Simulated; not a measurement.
A sound run on LuNiC₂ (Amm2), total moment held at 0.9 μB (DFT, PBEsol, PAW with the program's default frozen-core files, scalar-relativistic):

```yaml
crystal:
  lattice:
    - [3.44770319, 0.0, 0.0]
    - [0.0, 2.22836484, 2.95699915]
    - [0.0, -2.22836484, 2.95699915]
  atoms:
    - { symbol: Lu, position: [0.0, 0.99823287, 0.99823287] }
    - { symbol: Ni, position: [0.5, 0.38890523, 0.38890523], spin: 0.9 }
    - { symbol: C, position: [0.5, 0.85307206, 0.54479085] }
    - { symbol: C, position: [0.5, 0.54479085, 0.85307206] }
magnetization:
  spin_polarized: true
  initial_magnetization: 0.9
  spin_locking: { lock_magnetization: hard }
kpoints:
  mp_grid: { grid: [8, 8, 8] }
scf:
  occupations: { method: fermi_dirac, width: 0.05 }
  lower_state_search: "off"
hamiltonian:
  xc: pbesol
  pseudopotentials: { kind: paw }
output:
  forces: true
  stress: true
  eigenvalues: true
  write_density: true
  write_potential: true
  elf: true
  volumetric_format: npy
```

It converged in 13 iterations. Site moments (μB): Lu1 0.11, Ni2 0.33, C3 0.04, C4 0.04. Cell moment 0.90 μB. Pressure -1.27 GPa.

The input is then changed, output keys apart:

```diff
-  mp_grid: { grid: [8, 8, 8] }
+  mp_grid: { grid: [10, 10, 10] }
+  convergence: { dr2_threshold: 0.0001 }
+basis:
+  xc_grid: 4
```

Q: How does the run end?

A: The calculation finished and met its thresholds. Free energy -20911.0297 eV against -20911.0307 eV, cell moment 0.90 μB, pressure -1.32 GPa. The change did no harm here: the energy is that of the sound run to 1 meV per atom.
```
Warning: scf.convergence.dr2_threshold = 1e-4 eV is looser than this run's default, which is 1e-7 eV or tighter. The error in the forces grows as the threshold's square root, so leave the key out unless less accurate forces are enough
Warning: output.stress: scf.convergence.dr2_threshold = 1e-4 eV is looser than the 4e-10 eV advised for a printed stress (1e-10 eV for each atom of the cell: 4). What an SCF threshold leaves in a stress goes as its square root, and in the free energy as the threshold itself, and one threshold admits the most on a small cell: of the crystals measured, under no hybrid functional and no lock of the m …
Engine: dft
Pseudopotentials: kind: paw
Pseudopotential: Lu, paw, valence charge 25, recommended cutoff 420 eV (normal), Lu.paw
Pseudopotential: Ni, paw, valence charge 18, recommended cutoff 420 eV (normal), Ni.paw
Pseudopotential: C, paw, valence charge 4, recommended cutoff 420 eV (normal), C.paw
Functional definition: PBEsol
  exchange = pbesol_x
  correlation = pbesol_c
Crystal: 4 atoms, lattice volume = 45.436 Å³
Basis set: ecut = 420 eV, 893 PW (Γ), exchange–correlation on 96×100×100 points (64 copies of the dense FFT grid, shifted against one another)
Bands: 32, of which v1, the nominal top of the filled ones, is band 26 counted from 1 (25 counted from 0)
Symmetry: 4 space group operations
Space group: Amm2 (ITA 38), of the structure as read, at distance tolerance 3.6e-5 Å
[...]
  atom   2  Ni     0.00000000     0.00000000    -0.08588386
  atom   3  C      0.00000000     0.34083228    -0.04755172
  atom   4  C      0.00000000    -0.34083228    -0.04755172
  max |Σ_I F_I| component: 1.24e-3 eV/Å
--- Stress (GPa, compression-positive) ---
       -2.412707       0.000000      -0.000000
        0.000000      -0.886458      -0.000000
       -0.000000      -0.000000      -0.661023
  P = ⅓ Tr σ = -1.3201 GPa (-13.201 kbar)
--- Band table (eV; the first three rows and the last of 372) ---
  k-point 0 ↑: bands = ["-87.2520", "-47.9529", "-47.9274", "-47.5071", "-39.2203", "-9.9367", "-9.9279", "-9.9054", "0.5153", "8.0186", "9.5054", "10.9997", "11.7673", "11.9233", "11.9342", "12.0014", "12.0049", "12.0464", "12.2578", "12.8888", "12.9439", "13.8612", "14.2175", "14.4874", "15.3652", "17.0508", "17.2077", "18.8788", "20.6879", "20.9524", "21.2390", "22.0916"]
  k-point 1 ↑: bands = ["-87.2520", "-47.9529", "-47.9274", "-47.5071", "-39.2198", "-9.9483", "-9.9260", "-9.9130", "0.5801", "7.8573", "9.5950", "11.1003", "11.7456", "11.9172", "11.9416", "12.0020", "12.0063", "12.0455", "12.2703", "12.8610", "12.9519", "13.8868", "14.2315", "14.2415", "15.2297", "17.0301", "17.5331", "18.8359", "20.6297", "20.9153", "21.3303", "22.3204"]
  k-point 2 ↑: bands = ["-87.2520", "-47.9530", "-47.9275", "-47.5071", "-39.2186", "-9.9930", "-9.9210", "-9.9179", "0.7551", "7.4895", "9.8104", "11.3071", "11.6859", "11.9055", "11.9611", "12.0016", "12.0083", "12.0444", "12.2974", "12.6686", "13.1068", "13.7016", "13.9466", "14.2702", "15.0292", "17.0043", "18.1304", "18.7040", "20.6992", "20.8712", "21.4694", "22.3324"]
  k-point 185 ↓: bands = ["-86.8301", "-47.5624", "-47.4954", "-47.1029", "-39.1366", "-10.1436", "-9.9306", "-9.8887", "1.6346", "8.4534", "9.2120", "10.8402", "11.3899", "12.0012", "12.0125", "12.0157", "12.0317", "12.0363", "12.0548", "12.0748", "13.0429", "13.5424", "14.6039", "15.2167", "15.2570", "16.0291", "18.7343", "21.3352", "22.5453", "22.6765", "23.1267", "23.5330"]
```

Of two timed runs behind this (inputs of 4 atoms), the shorter needed 32 s of wall time and the longer 35 s, on 2 threads of Arm Neoverse V2. Launch command: `dft run input.yaml --threads 2 --pin off --max-ram 6144MiB --backend cpu --events-out ev --progress --plain --runs-dir out`. The hosts were shared with other jobs. The program was a development build.
